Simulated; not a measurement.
# ZrCuSiAs: a trial structure relaxed

Where does ZrCuSiAs go from the start given, structure listed in a database for this formula (P4/nmm, No. 129)?

Program: an electronic-structure code. Level of theory: DFT PBE, scalar-relativistic, plane waves, PAW. These are calculated values, not measurements.

1 further run of the same task is left out (it didn't finish).

### 1 The system as given

The structure is tetragonal, space group P4/nmm (No. 129). The conventional cell has a = 3.680 Å, b = 3.680 Å, c = 9.670 Å, α = 90.00°, β = 90.00°, γ = 90.00°. Zr (site symmetry 4mm) has 4 As at 2.77 Å and 4 Si at 2.83 Å in its first shell of neighbours. Si (site symmetry -4m2) is surrounded by 4 Si at 2.60 Å and 4 Zr at 2.83 Å. Cu (site symmetry -4m2) has 4 As at 2.52 Å and 4 Cu at 2.60 Å in its first shell of neighbours. As (site symmetry 4mm) has 4 Cu at 2.52 Å and 4 Zr at 2.77 Å in its first shell of neighbours.

Coordinates:

```cif
data_structure
_symmetry_space_group_name_H-M 'P 1'
_symmetry_Int_Tables_number 1
_cell_length_a 3.6796
_cell_length_b 3.6796
_cell_length_c 9.6702
_cell_angle_alpha 90.000
_cell_angle_beta 90.000
_cell_angle_gamma 90.000
_cell_volume 130.93
loop_
_atom_site_label
_atom_site_type_symbol
_atom_site_fract_x
_atom_site_fract_y
_atom_site_fract_z
_atom_site_occupancy
Zr1 Zr 0.00000 0.50000 0.77787 1
Zr2 Zr 0.50000 0.00000 0.22213 1
Si1 Si 0.50000 0.50000 0.00000 1
Si2 Si 0.00000 0.00000 0.00000 1
Cu1 Cu 0.00000 0.00000 0.50000 1
Cu2 Cu 0.50000 0.50000 0.50000 1
As1 As 0.00000 0.50000 0.32132 1
As2 As 0.50000 0.00000 0.67868 1
```

### 2 Probe: one point at the start

File input.yaml:

```yaml
crystal:
  lattice:
    - [3.67959, 0.0, 0.0]
    - [0.0, 3.67959, 0.0]
    - [0.0, 0.0, 9.670232]
  atoms:
    - { symbol: Zr, position: [0.0, 0.5, 0.777869] }
    - { symbol: Zr, position: [0.5, 0.0, 0.222131] }
    - { symbol: Si, position: [0.5, 0.5, 0.0] }
    - { symbol: Si, position: [0.0, 0.0, 0.0] }
    - { symbol: Cu, position: [0.0, 0.0, 0.5] }
    - { symbol: Cu, position: [0.5, 0.5, 0.5] }
    - { symbol: As, position: [0.0, 0.5, 0.321319] }
    - { symbol: As, position: [0.5, 0.0, 0.678681] }
basis:
  ecutwfc: 420
kpoints:
  mp_grid: { grid: [6, 6, 2] }
hamiltonian:
  xc: pbe
scf:
  occupations: { method: gaussian, width: 0.1 }
  lower_state_search: "off"
output:
  forces: true
  stress: true
  eigenvalues: true
```

Run with:

```sh
$ dft run input.yaml --threads 1 --pin off --max-ram 2560MiB --backend cpu --events-out ev --progress --plain --runs-dir out
```

Output, cut to the lines that bear on the results:

```text
[...]
SCF converged after 9 iterations
Free energy (F): -32606.869510 eV
[...]
E sigma→0 (E₀):  -32606.861952 eV
Entropy (-TS):   -0.015115 eV (-1.889 meV/atom)
Fermi energy:    14.213120 eV
[...]
--- Forces (eV/Å), atoms counted from 1 ---
  atom   1  Zr     0.00000000     0.00000000    -0.00462948
  atom   2  Zr     0.00000000     0.00000000     0.00462948
  atom   3  Si     0.00000000     0.00000000     0.00000000
  atom   4  Si     0.00000000     0.00000000     0.00000000
  atom   5  Cu     0.00000000     0.00000000     0.00000000
  atom   6  Cu     0.00000000     0.00000000     0.00000000
  atom   7  As     0.00000000     0.00000000    -0.08773312
  atom   8  As     0.00000000     0.00000000     0.08773312
[...]
--- Stress (GPa, compression-positive) ---
       -0.303036       0.000000       0.000000
        0.000000      -0.303036       0.000000
        0.000000       0.000000      -0.338034
  P = ⅓ Tr σ = -0.3147 GPa (-3.147 kbar)
--- Band table (eV; the first three rows and the last of 20) ---
[...]
```

It took 8.9 s on 1 thread of Arm Neoverse V2, shared host; peak memory 0.47 GiB.

The probe gives pressure -0.3 GPa, largest force 0.09 eV/Å, gap on this mesh none (metal). By this gap the next run takes a mesh of 10×10×4.

### 3 Full relaxation

input.yaml, as its differences from that of step 2:

```diff
@@ -17,3 +17,3 @@
 kpoints:
-  mp_grid: { grid: [6, 6, 2] }
+  mp_grid: { grid: [10, 10, 4] }
 hamiltonian:
@@ -22,3 +22,2 @@
   occupations: { method: gaussian, width: 0.1 }
-  lower_state_search: "off"
 output:
@@ -27 +26,6 @@
   eigenvalues: true
+relax:
+  adjacent_minimum: "off"
+  f_tol: 0.01
+  max_steps: 80
+  cell: { stress_tol: 0.05 }
```

Run with:

```sh
$ dft run input.yaml --threads 1 --pin off --max-ram 2560MiB --backend cpu --events-out ev --progress --plain --runs-dir out
```

Output:

```text
Warning: RAYON_NUM_THREADS=1 ignored (pool sized by the plan → 1); use --threads N
Engine: dft, aarch64-unknown-linux-gnu
Pseudopotentials: kind: paw
Pseudopotential: Zr, paw, valence charge 12, recommended cutoff 420 eV (normal), Zr.paw
Pseudopotential: Si, paw, valence charge 4, recommended cutoff 420 eV (normal), Si.paw
Pseudopotential: Cu, paw, valence charge 19, recommended cutoff 420 eV (normal), Cu.paw
Pseudopotential: As, paw, valence charge 15, recommended cutoff 420 eV (normal), As.paw
Functional definition: PBE
  parameter kappa = 0.804
  parameter beta = 0.06672455060314922
  exchange = pbe_x(kappa = kappa, mu = beta*pi^2/3)
  correlation = pbe_c(beta = beta)
Crystal: 8 atoms, lattice volume = 130.929 Å³
Basis set: ecut = 420 eV, 2585 PW (Γ), exchange–correlation on 50×50×144 points (8 copies of the dense FFT grid, shifted against one another)
Bands: 60, of which v1, the nominal top of the filled ones, is band 50 counted from 1 (49 counted from 0)
Symmetry: 16 space group operations
Space group: P4/nmm (ITA 129), of the structure as read, at distance tolerance 5.1e-5 Å
k-points: 63 of 400
Non-local potential: Zr, projectors of the file, l = 0: 3, l = 1: 2, l = 2: 2, l = 3: 2
Non-local potential: Si, projectors of the file, l = 0: 2, l = 1: 2, l = 2: 2
Non-local potential: Cu, projectors of the file, l = 0: 3, l = 1: 2, l = 2: 3, l = 3: 1
Non-local potential: As, projectors of the file, l = 0: 2, l = 1: 2, l = 2: 3, l = 3: 1
PAW form: soft (Blöchl's): semilocal exchange-correlation on the pseudo side does not see the compensation charge
PAW one-centre angular grid: Zr, 590 points (default); XC on 64 Gauss nodes
PAW one-centre angular grid: Si, 110 points (default); XC on 64 Gauss nodes
PAW one-centre angular grid: Cu, 590 points (default); XC on 64 Gauss nodes
PAW one-centre angular grid: As, 590 points (default); XC on 64 Gauss nodes
Initial density: superposition of atomic densities (neutral atoms: chi_scale 0, normalization atom), corrected by the library's trained network
Initial wavefunctions: pseudopotential atomic-orbital guess
Functional: x = pbe(κ = 0.804, μ = 0.2195149727645171), c = pbe(β = 0.06672455060314922)
SCF iter   1: F=—  HF=-32606.890480 eV  |F-HF|=—  |Δ(HF+E_count)|=         —  Δρ=3.26e-3  dr2=6.76e-3  ethr=1.77e-3  ⟨swp⟩=6.0  Hψ=13347  notcnv=0
preconditioner: auto → Resta (q_TF=auto, 2.608 Å⁻¹)  ε∞=11.6  [insulator: Δε(μ)=0.112 eV  Ē_g=6.909 eV  σ=0.100 eV  W_gap=0.55  n_scr=48 (ndim 8)  ℏωp=22.5 eV  f_vac=0.000  D(μ)=1.41/eV (n_scr^D=4)  ε∞_Penn≈11.6]
SCF iter   2: F=—  HF=-32606.893492 eV  |F-HF|=—  |Δ(HF+E_count)|=   3.01e-3  Δρ=1.90e-3  dr2=2.46e-3  ethr=6.76e-6  ⟨swp⟩=2.0  Hψ=6324  notcnv=0
SCF iter   3: F=—  HF=-32606.894890 eV  |F-HF|=—  |Δ(HF+E_count)|=   1.40e-3  Δρ=1.06e-3  dr2=1.05e-3  ethr=2.46e-6  ⟨swp⟩=2.0  Hψ=4998  notcnv=0
SCF iter   4: F=—  HF=-32606.894702 eV  |F-HF|=—  |Δ(HF+E_count)|=   1.87e-4  Δρ=1.59e-4  dr2=7.04e-5  ethr=1.05e-6  ⟨swp⟩=2.0  Hψ=4712  notcnv=0
SCF iter   5: F=—  HF=-32606.894701 eV  |F-HF|=—  |Δ(HF+E_count)|=   1.51e-6  Δρ=7.39e-5  dr2=8.96e-6  ethr=7.04e-8  ⟨swp⟩=2.4  Hψ=4864  notcnv=0
SCF iter   6: F=—  HF=-32606.894701 eV  |F-HF|=—  |Δ(HF+E_count)|=   2.22e-7  Δρ=2.38e-5  dr2=6.93e-7  ethr=8.96e-9  ⟨swp⟩=2.0  Hψ=6145  notcnv=0
SCF iter   7: F=—  HF=-32606.894700 eV  |F-HF|=—  |Δ(HF+E_count)|=   2.26e-7  Δρ=1.23e-5  dr2=2.37e-7  ethr=6.93e-10  ⟨swp⟩=2.0  Hψ=6096  notcnv=0
SCF iter   8: F=-32606.894700 eV  HF=-32606.894700 eV  |F-HF|=9.35e-9  |Δ(HF+E_count)|=   5.55e-9  Δρ=2.49e-6  dr2=1.41e-8  ethr=1.00e-10  ⟨swp⟩=8.2  Hψ=13943  notcnv=0
SCF 1 converged in 8 iterations: F = -32606.894700 eV  dr2 = 1.41e-8
relax step   1: F+E_penalty+E_count = -32606.89470036 eV  Δ(F+E_penalty+E_count) = +0.000e0 eV  max|allowed force component| = 3.941e-2 eV/Å  Δτ_max = 0.0000 Å  P = -0.339 GPa  Ω = 130.929 Å³  (8 SCF iters, dr2 threshold 1.00e-7 eV, accepted)
Crystal: 8 atoms, lattice volume = 130.218 Å³
Basis set: ecut = 420 eV, 2569 PW (Γ), exchange–correlation on 50×50×144 points (8 copies of the dense FFT grid, shifted against one another)
Initial density: handed on by an earlier stage of this run
Initial wavefunctions: those handed on with the density
iter 1 solved again at ethr=3.20e-6 eV; its pass at ethr=3.10e-3 eV (dr2=3.20e-3 eV) is discarded
SCF iter   1: F=—  HF=-32606.895702 eV  |F-HF|=—  |Δ(HF+E_count)|=         —  Δρ=1.40e-3  dr2=3.32e-3  ethr=3.20e-6  ⟨swp⟩=1.7  Hψ=12605  notcnv=0
preconditioner: auto → Kerker (q_TF=auto, 2.611 Å⁻¹)  [metal: Δε(μ)=0.099 eV  Ē_g=6.919 eV  σ=0.100 eV  W_gap=0.46  n_scr=48 (ndim 8)  ℏωp=22.5 eV  f_vac=0.000  D(μ)=1.40/eV (n_scr^D=4)]
SCF iter   2: F=—  HF=-32606.895301 eV  |F-HF|=—  |Δ(HF+E_count)|=   4.01e-4  Δρ=4.33e-4  dr2=6.65e-4  ethr=3.20e-6  ⟨swp⟩=2.0  Hψ=4321  notcnv=0
SCF iter   3: F=—  HF=-32606.895164 eV  |F-HF|=—  |Δ(HF+E_count)|=   1.37e-4  Δρ=3.24e-4  dr2=2.59e-4  ethr=6.65e-7  ⟨swp⟩=2.0  Hψ=4704  notcnv=0
SCF iter   4: F=—  HF=-32606.895128 eV  |F-HF|=—  |Δ(HF+E_count)|=   3.63e-5  Δρ=9.35e-5  dr2=1.31e-5  ethr=2.59e-7  ⟨swp⟩=2.0  Hψ=4782  notcnv=0
SCF iter   5: F=—  HF=-32606.895127 eV  |F-HF|=—  |Δ(HF+E_count)|=   1.01e-6  Δρ=1.39e-5  dr2=1.22e-6  ethr=1.31e-8  ⟨swp⟩=2.1  Hψ=5067  notcnv=0
SCF iter   6: F=-32606.895127 eV  HF=-32606.895127 eV  |F-HF|=3.52e-7  |Δ(HF+E_count)|=   1.93e-7  Δρ=7.29e-6  dr2=3.52e-7  ethr=5.45e-10  ⟨swp⟩=5.1  Hψ=14850  notcnv=0
SCF 2 converged in 6 iterations: F = -32606.895127 eV  dr2 = 3.52e-7
relax step   2: F+E_penalty+E_count = -32606.89512652 eV  Δ(F+E_penalty+E_count) = -4.262e-4 eV  max|allowed force component| = 3.403e-2 eV/Å  Δτ_max = 0.0071 Å  P = +0.298 GPa  Ω = 130.218 Å³  energy of the carried Pulay correction = +2.122e-4 eV  (6 SCF iters, dr2 threshold 5.45e-7 eV, accepted)
Crystal: 8 atoms, lattice volume = 130.557 Å³
iter 1 solved again at ethr=1.07e-6 eV; its pass at ethr=3.10e-3 eV (dr2=1.07e-3 eV) is discarded
SCF iter   1: F=—  HF=-32606.895815 eV  |F-HF|=—  |Δ(HF+E_count)|=         —  Δρ=7.58e-4  dr2=1.09e-3  ethr=1.07e-6  ⟨swp⟩=2.0  Hψ=15445  notcnv=0
preconditioner: auto → Kerker (q_TF=auto, 2.610 Å⁻¹)  [metal: Δε(μ)=0.100 eV  Ē_g=6.926 eV  σ=0.100 eV  W_gap=0.49  n_scr=48 (ndim 8)  ℏωp=22.5 eV  f_vac=0.000  D(μ)=1.46/eV (n_scr^D=4)]
SCF iter   2: F=—  HF=-32606.895679 eV  |F-HF|=—  |Δ(HF+E_count)|=   1.36e-4  Δρ=2.78e-4  dr2=3.61e-4  ethr=1.07e-6  ⟨swp⟩=2.0  Hψ=4309  notcnv=0
SCF iter   3: F=—  HF=-32606.895629 eV  |F-HF|=—  |Δ(HF+E_count)|=   4.98e-5  Δρ=2.17e-4  dr2=1.31e-4  ethr=3.61e-7  ⟨swp⟩=2.0  Hψ=4697  notcnv=0
SCF iter   4: F=—  HF=-32606.895598 eV  |F-HF|=—  |Δ(HF+E_count)|=   3.07e-5  Δρ=8.53e-5  dr2=2.81e-5  ethr=1.31e-7  ⟨swp⟩=2.0  Hψ=4914  notcnv=0
SCF iter   5: F=—  HF=-32606.895595 eV  |F-HF|=—  |Δ(HF+E_count)|=   2.91e-6  Δρ=1.44e-5  dr2=1.96e-6  ethr=2.81e-8  ⟨swp⟩=1.9  Hψ=3949  notcnv=0
SCF iter   6: F=—  HF=-32606.895595 eV  |F-HF|=—  |Δ(HF+E_count)|=   7.07e-8  Δρ=9.52e-6  dr2=5.95e-7  ethr=1.96e-9  ⟨swp⟩=2.6  Hψ=6351  notcnv=0
SCF iter   7: F=-32606.895595 eV  HF=-32606.895595 eV  |F-HF|=7.08e-8  |Δ(HF+E_count)|=   8.20e-8  Δρ=3.48e-6  dr2=3.91e-8  ethr=3.14e-10  ⟨swp⟩=4.1  Hψ=12496  notcnv=0
SCF 3 converged in 7 iterations: F = -32606.895595 eV  dr2 = 3.91e-8
relax step   3: F+E_penalty+E_count = -32606.89559529 eV  Δ(F+E_penalty+E_count) = -4.688e-4 eV  max|allowed force component| = 8.246e-3 eV/Å  Δτ_max = 0.0044 Å  P = +0.032 GPa  Ω = 130.557 Å³  energy of the carried Pulay correction = +1.108e-4 eV  (7 SCF iters, dr2 threshold 3.14e-7 eV, accepted)
Initial wavefunctions: pseudopotential atomic-orbital guess (no wavefunctions were taken with the density)
iter 1 solved again at ethr=2.35e-7 eV; its pass at ethr=3.10e-3 eV (dr2=2.35e-4 eV) is discarded
SCF iter   1: F=—  HF=-32606.895478 eV  |F-HF|=—  |Δ(HF+E_count)|=         —  Δρ=5.70e-6  dr2=4.98e-8  ethr=2.35e-7  ⟨swp⟩=3.0  Hψ=21798  notcnv=0
eigensolver tolerance schedule: the retry pair's looser diagonalisation over-reported the residual by 4716.84 of it (diagonalisation noise at 0.56 of the residual, at the tolerance the schedule requests for it); recorded, not acted on — ethr = c·dr2/N_el stays at c = 1.0e-1
preconditioner: auto → Kerker (q_TF=auto, 2.610 Å⁻¹)  [metal: Δε(μ)=0.097 eV  Ē_g=6.920 eV  σ=0.100 eV  W_gap=0.48  n_scr=48 (ndim 8)  ℏωp=22.5 eV  f_vac=0.000  D(μ)=1.46/eV (n_scr^D=4)]
SCF iter   2: F=—  HF=-32606.895477 eV  |F-HF|=—  |Δ(HF+E_count)|=   8.81e-7  Δρ=5.34e-6  dr2=4.80e-8  ethr=4.98e-11  ⟨swp⟩=3.0  Hψ=8812  notcnv=0
SCF iter   3: F=—  HF=-32606.895477 eV  |F-HF|=—  |Δ(HF+E_count)|=   2.70e-9  Δρ=1.69e-6  dr2=1.39e-8  ethr=4.80e-11  ⟨swp⟩=1.0  Hψ=3780  notcnv=0
SCF iter   4: F=—  HF=-32606.895477 eV  |F-HF|=—  |Δ(HF+E_count)|=   1.74e-9  Δρ=1.05e-6  dr2=4.74e-9  ethr=1.39e-11  ⟨swp⟩=2.0  Hψ=4800  notcnv=0
SCF iter   5: F=—  HF=-32606.895477 eV  |F-HF|=—  |Δ(HF+E_count)|=  3.27e-10  Δρ=5.74e-7  dr2=1.36e-9  ethr=4.74e-12  ⟨swp⟩=2.0  Hψ=4665  notcnv=0
SCF iter   6: F=—  HF=-32606.895477 eV  |F-HF|=—  |Δ(HF+E_count)|=  1.49e-10  Δρ=1.97e-7  dr2=2.49e-10  ethr=1.36e-12  ⟨swp⟩=2.5  Hψ=6220  notcnv=0
SCF iter   7: F=-32606.895477 eV  HF=-32606.895477 eV  |F-HF|=1.09e-11  |Δ(HF+E_count)|=  3.64e-12  Δρ=4.62e-8  dr2=8.25e-12  ethr=1.00e-12  ⟨swp⟩=3.0  Hψ=12024  notcnv=0
SCF 4 converged in 7 iterations: F = -32606.895477 eV  dr2 = 8.25e-12
relax step   4: F+E_penalty+E_count = -32606.89547695 eV  Δ(F+E_penalty+E_count) = +1.183e-4 eV  max|allowed force component| = 8.289e-3 eV/Å  Δτ_max = 0.0000 Å  P = +0.032 GPa  Ω = 130.557 Å³  stress off target by 3.94e-2 GPa  SCF on the basis re-selected at this cell (its energy is not comparable with the rows above)  (7 SCF iters)
basis re-selected at this cell: Δ(F+E_penalty+E_count) = +1.183e-4 eV, ΔP = +0.000 GPa vs the last step (what re-selecting the basis moved, of the pressure what is left beyond the Pulay correction that the steps carried, after the strain that the cell walked since its last selection, with what the two solves' SCF thresholds leave and, on support functions, any second-order correction that the steps lacked; it is no measure of the basis error at this ecutwfc). This SCF's stress stands 3.94e-2 GPa from its target on what of the cell is left free (relax.cell.stress_tol is 5.00e-2 GPa) and its largest allowed force component is 8.29e-3 eV/Å (relax.f_tol is 1.00e-2 eV/Å): within both
SCF converged after 7 iterations
Free energy (F): -32606.895477 eV
Harris-Foulkes:  -32606.895477 eV  (|F-HF|=1.09e-11)
Internal energy: -32606.888198 eV  (E = F + TS)
E sigma→0 (E₀):  -32606.891838 eV
Entropy (-TS):   -0.007279 eV (-0.910 meV/atom)
Fermi energy:    14.279905 eV
--- Per-component energies (eV) ---
  E_band       = -1325.651717
  E_kinetic    = 1559.452320
  E_local      = -22376.686305  (includes V_loc(G=0)·N_el)
  E_nonlocal   = -344.552237
  E_hartree    = 10662.254563
  E_xc         = -775.768394
  E_vxc        = -871.533748  (∫ρ·V_xc dr)
  E_paw        = -13936.065804  (= ΣΔE_a)
  E_vpaw       = -616.841832  (= ΣTr[D̂ρ^β])
  E_aug_tail   = 0.000600  (compensation charges beyond the density's cutoff)
  E_ewald      = -7395.522941
  E_smearing   = -0.007279  (= −TS)
  E_closure    = -0.000000  (closes the sum)
  Σ components = -32606.895477   (vs F -32606.895477, Δ=0.00e0)
--- Forces (eV/Å), atoms counted from 1 ---
  atom   1  Zr     0.00000000     0.00000000    -0.00458166
  atom   2  Zr    -0.00000000     0.00000000     0.00458166
  atom   3  Si    -0.00000000     0.00000000     0.00000000
  atom   4  Si     0.00000000     0.00000000    -0.00000000
  atom   5  Cu     0.00000000     0.00000000    -0.00000000
  atom   6  Cu     0.00000000     0.00000000     0.00000000
  atom   7  As     0.00000000     0.00000000    -0.00828884
  atom   8  As    -0.00000000     0.00000000     0.00828884
  max |Σ_I F_I| component: 4.34e-19 eV/Å
--- Stress (GPa, compression-positive) ---
        0.039429      -0.000000       0.000000
       -0.000000       0.039429       0.000000
        0.000000       0.000000       0.016599
  P = ⅓ Tr σ = 0.0318 GPa (0.318 kbar)
--- Band table (eV; the first three rows and the last of 63) ---
  k-point 0: bands = ["-98.9217", "-98.9144", "-56.3298", "-56.3215", "-56.3066", "-56.3066", "-56.2638", "-56.2638", "-34.8396", "-34.8393", "-21.5805", "-21.5804", "-21.5712", "-21.5712", "-21.5711", "-21.5711", "-21.5335", "-21.5333", "-21.5264", "-21.5261", "-12.9569", "-12.9401", "-12.8543", "-12.8543", "-12.8532", "-12.8532", "1.1741", "2.0565", "3.2400", "7.6929", "8.6361", "9.7186", "9.7186", "9.9195", "10.2833", "10.6114", "10.6676", "11.0252", "11.0252", "11.5015", "11.5844", "11.5844", "11.6737", "12.1051", "12.1601", "12.3585", "12.4369", "12.4369", "13.9065", "13.9065", "15.1805", "15.8809", "15.9673", "16.0495", "16.0495", "16.1535", "16.4301", "17.3384", "18.0215", "18.4979"]
  k-point 1: bands = ["-98.9217", "-98.9144", "-56.3298", "-56.3215", "-56.3066", "-56.3066", "-56.2638", "-56.2638", "-34.8396", "-34.8393", "-21.5805", "-21.5804", "-21.5712", "-21.5712", "-21.5711", "-21.5711", "-21.5335", "-21.5333", "-21.5264", "-21.5261", "-12.9560", "-12.9409", "-12.8543", "-12.8543", "-12.8532", "-12.8532", "1.2244", "1.9323", "3.3494", "7.4306", "8.9307", "9.7155", "9.7155", "9.9196", "10.2723", "10.6734", "10.8286", "11.0268", "11.0268", "11.2952", "11.6485", "11.6485", "11.6742", "12.0715", "12.1051", "12.3145", "12.3145", "12.3566", "14.0025", "14.0025", "15.1021", "15.5708", "15.8731", "15.9754", "16.0182", "16.0182", "17.1365", "17.3157", "18.3355", "18.3863"]
  k-point 2: bands = ["-98.9216", "-98.9144", "-56.3298", "-56.3215", "-56.3066", "-56.3066", "-56.2637", "-56.2637", "-34.8396", "-34.8393", "-21.5805", "-21.5804", "-21.5712", "-21.5712", "-21.5711", "-21.5711", "-21.5335", "-21.5333", "-21.5264", "-21.5261", "-12.9551", "-12.9419", "-12.8543", "-12.8543", "-12.8532", "-12.8532", "1.2910", "1.8030", "3.4491", "7.2389", "9.1508", "9.7124", "9.7124", "9.9196", "10.2607", "10.7748", "11.0283", "11.0283", "11.0957", "11.1674", "11.6117", "11.6743", "11.7395", "11.7395", "12.1051", "12.1723", "12.1723", "12.5117", "14.0937", "14.0937", "15.0194", "15.3255", "15.8665", "15.9824", "15.9843", "15.9843", "17.0558", "17.9682", "18.2729", "18.4895"]
  k-point 62: bands = ["-98.9180", "-98.9180", "-56.3256", "-56.3256", "-56.3111", "-56.3111", "-56.2601", "-56.2601", "-34.8209", "-34.8209", "-21.5780", "-21.5780", "-21.5728", "-21.5728", "-21.5721", "-21.5721", "-21.5348", "-21.5348", "-21.5197", "-21.5197", "-12.9993", "-12.9993", "-12.9966", "-12.9966", "-12.9009", "-12.9009", "2.9538", "2.9538", "7.1744", "7.1744", "8.0873", "8.0873", "8.6005", "8.6005", "9.7729", "9.7729", "9.8640", "9.8640", "10.2521", "10.2521", "11.1592", "11.1592", "11.1756", "11.1756", "11.3500", "11.3500", "12.3207", "12.3207", "12.3649", "12.3649", "15.0406", "15.0406", "17.1766", "17.1766", "17.4358", "17.4358", "17.8110", "17.8110", "17.8846", "17.8846"]
--- Relaxed structure (3 steps of the walk, 3 accepted, 1 SCFs on fresh bases) ---
  F+E_penalty+E_count = -32606.89547695 eV   max|allowed force component| = 8.289e-3 eV/Å   (the final SCF, on the basis selected at the relaxed cell)
  cell:  # Å, volume = 130.5571 Å³
    - [3.6727484152250756, 0.0, 0.0]
    - [1.3083761157328091e-34, 3.6727484152250756, 0.0]
    - [0.0, 0.0, 9.678726636836672]
  atoms:
    - { symbol: Zr, position: [-1.454197420077523e-35, 0.49999999999999994, 0.7779343911097745] }
    - { symbol: Zr, position: [0.49999999999999994, -1.0222828963638121e-37, 0.2220656088902256] }
    - { symbol: Si, position: [0.49999999999999994, 0.49999999999999994, 1.121174934050702e-20] }
    - { symbol: Si, position: [-2.1902411054594675e-35, -1.0222828963638121e-37, 1.1211749340507138e-20] }
    - { symbol: Cu, position: [7.922692446819543e-37, -1.0222828963638121e-37, 0.5000000000000001] }
    - { symbol: Cu, position: [0.49999999999999994, 0.49999999999999994, 0.5000000000000001] }
    - { symbol: As, position: [5.9266850916692e-35, 0.49999999999999994, 0.32094881016336163] }
    - { symbol: As, position: [0.49999999999999994, 3.0668486890914366e-37, 0.6790511898366385] }
```

Wall time 2 min (1 thread of Arm Neoverse V2, shared host); peak memory 0.67 GiB.

Step by step:

```
step  E - E(step 1) (eV/cell)  largest force component (eV/Å)  pressure (GPa)  volume (Å³)
   1                   0.0000                          0.0394           -0.34       130.93
   2                  -0.0004                          0.0340            0.30       130.22
   3                  -0.0009                          0.0082            0.03       130.56
   4                  -0.0008                          0.0083            0.03       130.56
```

Step 1 is the start. Step 4 repeats the geometry before it on a plane-wave basis chosen anew for that cell, so its energy need not be comparable with the rows above.

|  | before | after | change |
| --- | --- | --- | --- |
| a (Å) | 3.680 | 3.673 | -0.2 % |
| b (Å) | 3.680 | 3.673 | -0.2 % |
| c (Å) | 9.670 | 9.679 | +0.1 % |
| volume (Å³/atom) | 16.37 | 16.32 | -0.3 % |
| shortest distance (Å) | 2.524 | 2.525 | 0.0 % |
| space group (0.01 Å) | P4/nmm | P4/nmm | same |

The run keeps the 16 symmetry operations of the start, so it could not have lowered the symmetry.

### 4 Results

Formation energies count from the elements, computed with the same settings in runs not shown here.

| quantity | value |
| --- | --- |
| cell | a = 3.673 Å, b = 3.673 Å, c = 9.679 Å, α = 90.00°, β = 90.00°, γ = 90.00° |
| space group | P4/nmm (No. 129) |
| volume | 16.32 Å³/atom |
| gap on the mesh | none (metal) |
| formation energy from the elements | -0.623 eV/atom |

In words: The space group stayed P4/nmm, and from the first guess the volume went from 16.37 to 16.32 Å³/atom. With -0.62 eV/atom it lies under the elements, which doesn't yet make it stable against other compounds of them.
